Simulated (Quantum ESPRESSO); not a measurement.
The system is SnAs.

```
Sn As
1.0
     0.00000    2.84050    2.84050
     2.84050    0.00000    2.84050
     2.84050    2.84050    0.00000
Sn As
1 1
Direct
  0.00000 0.00000 0.00000
  0.50000 0.50000 0.50000
```

| Item | Value |
| --- | --- |
| Program | Quantum ESPRESSO 7.5 |
| Task | phonons |
| Functional | AM05 |
| Potentials or basis | PseudoDojo 0.4.1 SR PBE standard |
| Cutoff | 1143 eV |
| Density cutoff | 4572 eV |
| k mesh | 5 × 5 × 5 |
| Occupations | cold, width 0.136 eV |
| Spin | no spin polarisation |
| Mixing beta | 0.5 |
| Most SCF iterations | 120 |
| SCF threshold | 4e-10 Ry |

Task: Which optical modes does the crystal have at the zone centre, and which show in infrared and Raman spectra?

Result: The optical modes are T1u. Infrared active: T1u. None is Raman active.

Optical modes at Γ, degenerate ones joined:
```csv
cm⁻¹,components,symmetry,active in
98,3,T1u,IR
```

Caveat: the k mesh is coarse (spacing up to 0.38 Å⁻¹), so the values aren't converged; the mesh is thin for the phonons of a metal.

Run time: the AM05 phonon run behind this took 13 min on one thread of Arm Neoverse V2. The host was shared with other jobs.
